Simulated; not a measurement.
The following input was run with an electronic-structure code.

```yaml
crystal:
  lattice:
    - [3.982, 0.0, 0.0]
    - [0.0, 3.982, 0.0]
    - [0.0, 0.0, 3.982]
  atoms:
    - { symbol: Sc, position: [0.0, 0.0, 0.0] }
    - { symbol: Pd, position: [0.0, 0.5, 0.5] }
    - { symbol: Pd, position: [0.5, 0.0, 0.5] }
    - { symbol: Pd, position: [0.5, 0.5, 0.0] }
basis:
  ecutwfc: 420
kpoints:
  mp_grid: { grid: [10, 10, 10] }
hamiltonian:
  xc: pbe
scf:
  occupations: { method: gaussian, width: 0.1 }
output:
  forces: true
  stress: true
  eigenvalues: true
  write_density: true
  write_potential: true
  elf: true
  volumetric_format: npy
relax:
  adjacent_minimum: "off"
  f_tol: 0.005
  max_steps: 80
  cell: { stress_tol: 0.05 }
```

Command:
```bash
dft run input.yaml --threads 1 --pin off --max-ram 2560MiB --backend cpu --events-out ev --progress --plain --runs-dir out
```

Computed with DFT PBE, scalar-relativistic, plane waves, PAW.

Part of what the program printed, abridged:

```
Pseudopotentials: kind: paw
Pseudopotential: Sc, paw, valence charge 11, recommended cutoff 420 eV (normal)
Pseudopotential: Pd, paw, valence charge 18, recommended cutoff 420 eV (normal)
Functional definition: PBE
Crystal: 4 atoms, lattice volume = 63.140 Å³
Basis set: ecut = 420 eV, 1237 PW (Γ), exchange–correlation on 54×54×54 points (8 copies of the dense FFT grid, shifted against one another)
Bands: 39, of which v1, the nominal top of the filled ones, is band 33 counted from 1 (32 counted from 0)
Symmetry: 48 space group operations
Space group: Pm-3m (ITA 221), of the structure as read, at distance tolerance 4.0e-5 Å
k-points: 56 of 1000
Initial density: superposition of atomic densities (neutral atoms: chi_scale 0, normalization atom), corrected by the library's trained network
Initial wavefunctions: pseudopotential atomic-orbital guess
Functional: x = pbe(κ = 0.804, μ = 0.21951497), c = pbe(β = 0.06672455)
SCF iter   1: F=—  HF=-23057.745762 eV  |F-HF|=—  |Δ(HF+E_count)|=         —  Δρ=3.57e-3  dr2=4.67e-3  ethr=1.77e-3  ⟨swp⟩=4.7  Hψ=7482  notcnv=0
SCF iter   2: F=—  HF=-23057.745808 eV  |F-HF|=—  |Δ(HF+E_count)|=   4.60e-5  Δρ=1.77e-3  dr2=1.41e-3  ethr=7.19e-6  ⟨swp⟩=1.3  Hψ=2709  notcnv=0
SCF iter   3: F=—  HF=-23057.745756 eV  |F-HF|=—  |Δ(HF+E_count)|=   5.20e-5  Δρ=4.09e-4  dr2=1.76e-4  ethr=2.17e-6  ⟨swp⟩=2.1  Hψ=2927  notcnv=0
SCF iter   4: F=—  HF=-23057.745730 eV  |F-HF|=—  |Δ(HF+E_count)|=   2.68e-5  Δρ=9.04e-5  dr2=7.04e-6  ethr=2.71e-7  ⟨swp⟩=2.0  Hψ=2948  notcnv=0
SCF iter   5: F=—  HF=-23057.745722 eV  |F-HF|=—  |Δ(HF+E_count)|=   7.20e-6  Δρ=1.67e-5  dr2=1.82e-7  ethr=1.08e-8  ⟨swp⟩=2.2  Hψ=2944  notcnv=0
SCF iter   6: F=-23057.745722 eV  HF=-23057.745722 eV  |F-HF|=4.51e-10  |Δ(HF+E_count)|=   1.05e-8  Δρ=3.18e-6  dr2=6.27e-9  ethr=1.54e-10  ⟨swp⟩=9.9  Hψ=12068  notcnv=0
SCF 1 converged in 6 iterations: F = -23057.745722 eV  dr2 = 6.27e-9
relax step   1: F+E_penalty+E_count = -23057.74572243 eV  Δ(F+E_penalty+E_count) = +0.000e0 eV  max|allowed force component| = 3.984e-29 eV/Å  Δτ_max = 0.0000 Å  P = +2.908 GPa  Ω = 63.140 Å³  (6 SCF iters, dr2 threshold 1.00e-7 eV, accepted)
Crystal: 4 atoms, lattice volume = 65.597 Å³
Basis set: ecut = 420 eV, 1309 PW (Γ), exchange–correlation on 54×54×54 points (8 copies of the dense FFT grid, shifted against one another)
Initial density: handed on by an earlier stage of this run
Initial wavefunctions: those handed on with the density
SCF iter   1: F=—  HF=-23057.773939 eV  |F-HF|=—  |Δ(HF+E_count)|=         —  Δρ=1.21e-2  dr2=1.90e-1  ethr=2.90e-4  ⟨swp⟩=1.0  Hψ=9041  notcnv=0
SCF iter   2: F=—  HF=-23057.754581 eV  |F-HF|=—  |Δ(HF+E_count)|=   1.94e-2  Δρ=6.03e-3  dr2=5.66e-2  ethr=2.90e-4  ⟨swp⟩=1.2  Hψ=2207  notcnv=0
SCF iter   3: F=—  HF=-23057.745992 eV  |F-HF|=—  |Δ(HF+E_count)|=   8.59e-3  Δρ=1.24e-3  dr2=2.95e-3  ethr=8.71e-5  ⟨swp⟩=2.0  Hψ=2509  notcnv=0
SCF iter   4: F=—  HF=-23057.745540 eV  |F-HF|=—  |Δ(HF+E_count)|=   4.52e-4  Δρ=3.28e-4  dr2=6.41e-5  ethr=4.54e-6  ⟨swp⟩=2.0  Hψ=2753  notcnv=0
SCF iter   5: F=—  HF=-23057.745613 eV  |F-HF|=—  |Δ(HF+E_count)|=   7.24e-5  Δρ=7.21e-5  dr2=5.44e-6  ethr=9.86e-8  ⟨swp⟩=2.0  Hψ=3054  notcnv=0
SCF iter   6: F=-23057.745613 eV  HF=-23057.745613 eV  |F-HF|=9.48e-8  |Δ(HF+E_count)|=   2.73e-7  Δρ=1.66e-5  dr2=2.08e-7  ethr=6.15e-10  ⟨swp⟩=6.7  Hψ=13703  notcnv=0
the search or the solves at the SCF's close seem to have found levels that the self-consistency loop had missed (the run counts 2). By its estimate they hold under 1e-12 electrons; where the run keeps them, the occupations were computed again with them
SCF 2 converged in 6 iterations: F = -23057.745613 eV  dr2 = 2.08e-7
relax step   2: F+E_penalty+E_count = -23057.74561252 eV  Δ(F+E_penalty+E_count) = +1.099e-4 eV  max|allowed force component| = 9.992e-30 eV/Å  Δτ_max = 0.0000 Å  P = -2.603 GPa  Ω = 65.597 Å³  energy of the carried Pulay correction = -8.616e-4 eV  (6 SCF iters, dr2 threshold 4.00e-7 eV, accepted)
Crystal: 4 atoms, lattice volume = 64.413 Å³
SCF iter   1: F=—  HF=-23057.762680 eV  |F-HF|=—  |Δ(HF+E_count)|=         —  Δρ=6.22e-3  dr2=4.81e-2  ethr=7.61e-5  ⟨swp⟩=1.0  Hψ=8637  notcnv=0
SCF iter   2: F=—  HF=-23057.758303 eV  |F-HF|=—  |Δ(HF+E_count)|=   4.38e-3  Δρ=3.09e-3  dr2=1.42e-2  ethr=7.39e-5  ⟨swp⟩=1.0  Hψ=2184  notcnv=0
SCF iter   3: F=—  HF=-23057.756305 eV  |F-HF|=—  |Δ(HF+E_count)|=   2.00e-3  Δρ=7.34e-4  dr2=9.80e-4  ethr=2.19e-5  ⟨swp⟩=1.3  Hψ=2199  notcnv=0
SCF iter   4: F=—  HF=-23057.756148 eV  |F-HF|=—  |Δ(HF+E_count)|=   1.57e-4  Δρ=1.61e-4  dr2=1.72e-5  ethr=1.51e-6  ⟨swp⟩=2.0  Hψ=2465  notcnv=0
SCF iter   5: F=—  HF=-23057.756186 eV  |F-HF|=—  |Δ(HF+E_count)|=   3.81e-5  Δρ=3.22e-5  dr2=4.06e-7  ethr=2.65e-8  ⟨swp⟩=2.0  Hψ=3027  notcnv=0
SCF iter   6: F=-23057.756186 eV  HF=-23057.756186 eV  |F-HF|=4.04e-9  |Δ(HF+E_count)|=   1.03e-7  Δρ=5.89e-6  dr2=2.29e-8  ethr=6.15e-10  ⟨swp⟩=8.1  Hψ=12922  notcnv=0
SCF 3 converged in 6 iterations: F = -23057.756186 eV  dr2 = 2.29e-8
relax step   3: F+E_penalty+E_count = -23057.75618617 eV  Δ(F+E_penalty+E_count) = -1.057e-2 eV  max|allowed force component| = 1.124e-29 eV/Å  Δτ_max = 0.0000 Å  P = -0.102 GPa  Ω = 64.413 Å³  energy of the carried Pulay correction = -4.505e-4 eV  (6 SCF iters, dr2 threshold 4.00e-7 eV, accepted)
Crystal: 4 atoms, lattice volume = 64.368 Å³
SCF iter   1: F=—  HF=-23057.756195 eV  |F-HF|=—  |Δ(HF+E_count)|=         —  Δρ=2.32e-4  dr2=6.81e-5  ethr=9.72e-8  ⟨swp⟩=1.0  Hψ=6699  notcnv=0
SCF iter   2: F=—  HF=-23057.756228 eV  |F-HF|=—  |Δ(HF+E_count)|=   3.37e-5  Δρ=1.17e-4  dr2=2.10e-5  ethr=9.72e-8  ⟨swp⟩=1.0  Hψ=2184  notcnv=0
SCF iter   3: F=—  HF=-23057.756217 eV  |F-HF|=—  |Δ(HF+E_count)|=   1.15e-5  Δρ=2.34e-5  dr2=1.04e-6  ethr=3.24e-8  ⟨swp⟩=1.3  Hψ=2245  notcnv=0
SCF iter   4: F=-23057.756217 eV  HF=-23057.756217 eV  |F-HF|=6.91e-9  |Δ(HF+E_count)|=   1.71e-7  Δρ=5.37e-6  dr2=1.81e-8  ethr=1.61e-9  ⟨swp⟩=2.0  Hψ=2713  notcnv=0
SCF iter   5: F=-23057.756217 eV  HF=-23057.756217 eV  |F-HF|=2.44e-10  |Δ(HF+E_count)|=   1.20e-9  Δρ=1.12e-6  dr2=7.89e-10  ethr=2.79e-11  ⟨swp⟩=2.0  Hψ=3057  notcnv=0
SCF iter   6: F=-23057.756217 eV  HF=-23057.756217 eV  |F-HF|=1.09e-11  |Δ(HF+E_count)|=  5.82e-11  Δρ=2.48e-7  dr2=4.02e-11  ethr=1.21e-12  ⟨swp⟩=3.8  Hψ=9792  notcnv=0
SCF 4 converged in 6 iterations: F = -23057.756217 eV  dr2 = 4.02e-11
relax step   4: F+E_penalty+E_count = -23057.75621661 eV  Δ(F+E_penalty+E_count) = -3.044e-5 eV  max|allowed force component| = 1.052e-29 eV/Å  Δτ_max = 0.0000 Å  P =  0.000 GPa  Ω = 64.368 Å³  energy of the carried Pulay correction = -4.346e-4 eV  (6 SCF iters, dr2 threshold 2.62e-8 eV, accepted)
Initial wavefunctions: pseudopotential atomic-orbital guess (no wavefunctions were taken with the density)
SCF iter   1: F=—  HF=-23057.756429 eV  |F-HF|=—  |Δ(HF+E_count)|=         —  Δρ=2.69e-4  dr2=1.10e-6  ethr=1.16e-8  ⟨swp⟩=3.7  Hψ=13061  notcnv=0
SCF iter   2: F=—  HF=-23057.756573 eV  |F-HF|=—  |Δ(HF+E_count)|=   1.45e-4  Δρ=1.37e-4  dr2=2.85e-7  ethr=1.70e-9  ⟨swp⟩=1.0  Hψ=2184  notcnv=0
SCF iter   3: F=—  HF=-23057.756613 eV  |F-HF|=—  |Δ(HF+E_count)|=   3.91e-5  Δρ=4.34e-6  dr2=1.65e-9  ethr=4.38e-10  ⟨swp⟩=1.7  Hψ=2730  notcnv=0
SCF iter   4: F=—  HF=-23057.756613 eV  |F-HF|=—  |Δ(HF+E_count)|=   3.04e-8  Δρ=6.38e-7  dr2=8.36e-11  ethr=2.53e-12  ⟨swp⟩=2.4  Hψ=3833  notcnv=0
SCF iter   5: F=-23057.756613 eV  HF=-23057.756613 eV  |F-HF|=3.64e-12  |Δ(HF+E_count)|=  8.37e-11  Δρ=8.92e-8  dr2=3.87e-12  ethr=1.00e-12  ⟨swp⟩=1.0  Hψ=2184  notcnv=0
SCF iter   6: F=-23057.756613 eV  HF=-23057.756613 eV  |F-HF|=0.00e0  |Δ(HF+E_count)|=  3.64e-12  Δρ=2.81e-8  dr2=3.71e-13  ethr=1.00e-12  ⟨swp⟩=1.0  Hψ=2184  notcnv=0
SCF iter   7: F=-23057.756613 eV  HF=-23057.756613 eV  |F-HF|=7.28e-12  |Δ(HF+E_count)|=    0.00e0  Δρ=5.36e-9  dr2=2.21e-14  ethr=1.00e-12  ⟨swp⟩=1.0  Hψ=2184  notcnv=0
SCF iter   8: F=-23057.756613 eV  HF=-23057.756613 eV  |F-HF|=0.00e0  |Δ(HF+E_count)|=    0.00e0  Δρ=1.61e-9  dr2=2.10e-15  ethr=1.00e-12  ⟨swp⟩=1.0  Hψ=2184  notcnv=0
SCF iter   9: F=-23057.756613 eV  HF=-23057.756613 eV  |F-HF|=0.00e0  |Δ(HF+E_count)|=    0.00e0  Δρ=3.38e-10  dr2=9.28e-17  ethr=1.00e-12  ⟨swp⟩=1.4  Hψ=4710  notcnv=0
SCF 5 converged in 9 iterations: F = -23057.756613 eV  dr2 = 9.28e-17
SCF converged after 9 iterations
Free energy (F): -23057.756613 eV
Harris-Foulkes:  -23057.756613 eV  (|F-HF|=0.00e0)
Internal energy: -23057.746146 eV  (E = F + TS)
E sigma→0 (E₀):  -23057.751379 eV
Entropy (-TS):   -0.010467 eV (-2.617 meV/atom)
Fermi energy:    17.243157 eV
--- Per-component energies (eV) ---
  E_band       = -629.616225
  E_kinetic    = 1806.725482
  E_local      = -6559.524559  (includes V_loc(G=0)·N_el)
  E_nonlocal   = 730.658785
  E_hartree    = 2632.558457
  E_xc         = -613.112729
  E_vxc        = -767.653635  (∫ρ·V_xc dr)
  E_paw        = -12206.055236  (= ΣΔE_a)
  E_vpaw       = -1104.939813  (= ΣTr[D̂ρ^β])
  E_aug_tail   = 0.000602  (compensation charges beyond the density's cutoff)
  E_ewald      = -8848.996947
  E_smearing   = -0.010467  (= −TS)
--- Forces (eV/Å), atoms counted from 1 ---
  atom   1  Sc     0.00000000     0.00000000     0.00000000
  atom   2  Pd     0.00000000     0.00000000     0.00000000
  atom   3  Pd     0.00000000     0.00000000     0.00000000
  atom   4  Pd     0.00000000     0.00000000     0.00000000
--- Stress (GPa, compression-positive) ---
       -0.009204       0.000000       0.000000
        0.000000      -0.009204       0.000000
        0.000000       0.000000      -0.009204
  P = ⅓ Tr σ = -0.0092 GPa (-0.092 kbar)
--- Band table (eV; the first three rows and the last of 56) ---
  k-point 0: bands = ["-66.7683", "-66.7316", "-66.7316", "-32.5876", "-32.5876", "-32.5876", "-32.4997", "-32.4997", "-32.4997", "-32.3501", "-32.3501", "-32.3501", "-32.1351", "-10.7486", "-10.7486", "-10.7486", "10.6570", "12.4515", "12.5821", "12.5821", "12.8570", "12.8570", "12.8570", "15.0205", "15.0205", "15.0205", "16.2972", "16.2972", "16.8894", "17.3162", "17.3162", "17.3162", "20.0917", "20.0917", "20.5016", "20.5016", "20.5016", "21.0251", "21.0251"]
  k-point 1: bands = ["-66.7675", "-66.7324", "-66.7316", "-32.5861", "-32.5850", "-32.5850", "-32.5005", "-32.5005", "-32.4999", "-32.3561", "-32.3520", "-32.3520", "-32.1309", "-10.7524", "-10.7491", "-10.7491", "10.7728", "12.5140", "12.6290", "12.6637", "12.8952", "12.9178", "12.9178", "14.9684", "15.0465", "15.0465", "16.2290", "16.3053", "16.8223", "17.0838", "17.0838", "17.3163", "19.5587", "20.0359", "20.1646", "20.1646", "20.5178", "21.0151", "21.5708"]
  k-point 2: bands = ["-66.7652", "-66.7347", "-66.7316", "-32.5817", "-32.5775", "-32.5775", "-32.5029", "-32.5029", "-32.5005", "-32.3712", "-32.3572", "-32.3572", "-32.1205", "-10.7622", "-10.7503", "-10.7503", "11.1100", "12.6876", "12.7568", "12.8970", "13.0053", "13.0980", "13.0980", "14.8218", "15.1099", "15.1099", "16.0370", "16.3192", "16.5416", "16.5416", "16.6315", "17.3168", "18.4464", "19.7359", "19.7359", "19.8885", "20.4074", "20.9899", "22.5214"]
  k-point 55: bands = ["-66.7437", "-66.7437", "-66.7437", "-32.6046", "-32.6046", "-32.6046", "-32.5802", "-32.4292", "-32.4292", "-32.4292", "-32.3232", "-32.3232", "-32.1316", "-10.7687", "-10.7687", "-10.7687", "12.5909", "12.6488", "12.6488", "12.6488", "14.4083", "14.4083", "14.4083", "15.1104", "15.1104", "15.1104", "15.3986", "15.3986", "16.9903", "16.9903", "16.9903", "18.1741", "18.3036", "18.3036", "18.3036", "19.6311", "19.6311", "19.6311", "20.6906"]
--- Relaxed structure (4 steps of the walk, 4 accepted, 1 SCFs on fresh bases) ---
  F+E_penalty+E_count = -23057.75661259 eV   max|allowed force component| = 1.078e-29 eV/Å   (the final SCF, on the basis selected at the relaxed cell)
  cell:  # Å, volume = 64.3675 Å³
    - [4.00764254, 0.0, 0.0]
    - [0.0, 4.00764254, 0.0]
    - [0.0, 0.0, 4.00764254]
  atoms:
    - { symbol: Sc, position: [0.0, 0.0, 0.0] }
    - { symbol: Pd, position: [0.0, 0.5, 0.5] }
    - { symbol: Pd, position: [0.5, 0.0, 0.5] }
    - { symbol: Pd, position: [0.5, 0.5, 0.0] }
```

The relaxation met its thresholds.

It took 42 s on 1 thread of Arm Neoverse V1 (shared host), peak memory 0.4 GiB.